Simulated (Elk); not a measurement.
**GaP: equation of state with PBE**

**What was measured.**

“Phosphorous dimerization in GaP at high pressure”, 2017, arxiv:1709.06667 reports, for a bulk crystal of GaP: bulk modulus 87.5 ± 0.6 GPa.

GaP:

```xyz
2
Lattice="0.0000 2.7252 2.7252 2.7252 0.0000 2.7252 2.7252 2.7252 0.0000" Properties=species:S:1:pos:R:3 pbc="T T T"
Ga    0.0000    0.0000    0.0000
P     4.0879    4.0879    4.0879
```

- Program: Elk 11.2.3 (patched build)
- Task: equation of state
- Functional: PBE
- Potentials or basis: APW+lo converged
- rgkmax: 10
- k mesh: 8 × 8 × 8
- Occupations: fermi-dirac, width 0.05 eV
- Spin: no spin polarisation

| Property | Result |
| --- | --- |
| Equilibrium volume | 20.87 Å³/atom |
| Bulk modulus | 77 GPa |
| Pressure derivative of the bulk modulus | 4.5 |

Energy against volume, from the lowest point:
```csv
volume (Å³/atom),energy (meV/atom)
19.026,45.72
19.431,26.62
19.836,13.03
20.240,4.39
20.645,0.19
21.050,0.00
21.455,3.39
```

All runs of the series together: 11 min on 4 threads of Arm Neoverse V1, with other jobs on the host.

Against the measured bulk modulus of GaP, 87.5 GPa (“Phosphorous dimerization in GaP at high pressure”, 2017, arxiv:1709.06667), the calculated 77 GPa is off by -12.2 %. The fit is for a static lattice scaled at fixed shape and fixed fractional positions.

PBE usually gives volumes a little too large and moduli too small.
